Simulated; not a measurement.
BaSrO2 under strains and displacements

Theory: DFT PBE, scalar-relativistic, plane waves, PAW.

Settings: cutoff 420 eV, Γ-centred mesh 8×8×6 on the computed 4-atom cell, Gaussian smearing of 0.02 eV; no spin polarisation.

Reference cell:

```
Ba Sr O
1.0
     3.84186    0.00000    0.00000
     0.00000    3.84186    0.00000
     0.00000    0.00000    5.42780
Ba Sr O
1 1 2
Direct
  0.50000 0.50000 0.50000
  0.00000 0.00000 0.00000
  0.50000 0.50000 0.00000
  0.00000 0.00000 0.50000
```

Each variant moves atoms of this cell by the vectors given, if any (Å), and then applies a symmetric strain (tensor components, Cartesian axes). The reference cell isn't relaxed at this level. Energies are per atom at zero smearing, counted from the lowest variant. Pressure is positive in compression.

1. strain (xx yy zz yz xz xy, %) 4.13 4.13 5.63 0.00 0.00 0.00
2. strain (xx yy zz yz xz xy, %) 1.27 1.27 -4.73 0.00 0.00 0.00
3. strain (xx yy zz yz xz xy, %) 1.21 1.21 2.71 0.00 0.00 0.00
4. strain (xx yy zz yz xz xy, %) 1.78 1.78 -1.22 0.00 0.00 0.00
5. strain (xx yy zz yz xz xy, %) -5.62 1.46 -6.04 0.00 6.00 0.00; moves: Ba1 (0.000, 0.032, 0.000); Sr2 (0.000, 0.001, 0.000); O3 (0.000, 0.016, 0.000); O4 (0.000, -0.048, 0.000)
6. strain (xx yy zz yz xz xy, %) -4.84 -4.84 4.16 0.00 0.00 0.00
7. strain (xx yy zz yz xz xy, %) 3.82 3.82 -2.18 0.00 0.00 0.00

| result | ΔE (meV/atom) | P (GPa) | largest force (eV/Å) | gap on mesh (eV) |
| --- | --- | --- | --- | --- |
| A | 0.0 | -2.53 | 0.00 | 2.41 |
| B | 20.1 | -3.94 | 0.00 | 2.29 |
| C | 86.6 | 8.24 | 0.23 | 1.98 |
| D | 5.9 | 1.22 | 0.00 | 2.09 |
| E | 10.7 | -4.28 | 0.00 | 2.44 |
| F | 84.5 | -8.08 | 0.00 | 2.43 |
| G | 33.5 | 4.95 | 0.00 | 1.83 |

(1) Which variant gave which result?

Spin-orbit coupling is left out, which matters for the bands of heavy elements.

Answers

(1) A is 4, B is 7, C is 5, D is 2, E is 3, F is 1, G is 6.

Cost: 7 timed runs behind this (PBE single point; inputs of 4 atoms) took 9.2 to 36 s of wall time each (median 13 s), on one thread (processor not recorded). Launch command: `dft run input.yaml --threads 1 --pin off --max-ram 1331MiB --backend cpu --events-out ev --progress --plain --runs-dir out`. The program was a development build.
